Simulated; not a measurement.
**N₂ on several surfaces: where does it stick?**

Plane-wave DFT, PBE+D3(BJ), scalar-relativistic PAW potentials, cutoff 420 eV, no spin-orbit coupling; no spin polarisation. One N₂ on the relaxed slab of each surface, relaxed from 3 starts; the lowest end is kept. E_ads counts from the clean slab and the free molecule, negative is bound, no zero-point or thermal terms.

| surface | area per molecule (Å²) | slab thickness (Å) |
| --- | --- | --- |
| Rh (Fm-3m)(111), top plane Rh | 25 | 4.4 |
| SnO₂ (P4_2/mnm)(110), top plane O | 44 | 6.0 |
| PtSe₂ (P-3m1)(001), top plane Se | 49 | 2.6 |

Question: Order the surfaces by binding, and say what becomes of the molecule.

Answer:
| surface | E_ads (eV) | ends as | lowest atom over the slab (Å) |
| --- | --- | --- | --- |
| Rh (Fm-3m)(111), top plane Rh | -0.71 | one piece | 1.93 |
| SnO₂ (P4_2/mnm)(110), top plane O | -0.32 | one piece | 1.30 |
| PtSe₂ (P-3m1)(001), top plane Se | -0.11 | one piece | 3.10 |

Question: What does that mean for selective growth or etching at 600 K?

Answer: Where it stays in one piece the residence time is τ = 10⁻¹³ s × exp(−E_ads/k_BT): Rh (Fm-3m)(111), top plane Rh 10^-7 s, SnO₂ (P4_2/mnm)(110), top plane O 10^-10 s, PtSe₂ (P-3m1)(001), top plane Se 10^-12 s. The spread of 0.60 eV between the strongest and the weakest surface is 12 k_BT, which favours Rh (Fm-3m)(111), top plane Rh. Selectivity in a process also hangs on barriers, coverage, defects and the groups that really cover the surface; few starts were tried, so lower ends can exist.

Spin-orbit coupling, left out, matters for the members with heavy elements. Slabs are thin, meshes coarse (errors of a tenth or two of an eV), and their faces ideal or simply closed, not reconstructed as in a reactor.

Cost: about 170 core-minutes for the runs cited, on Intel Xeon 6975P-C (Granite Rapids), Intel Xeon Platinum 8488C (Sapphire Rapids), Arm Neoverse V2 (shared hosts).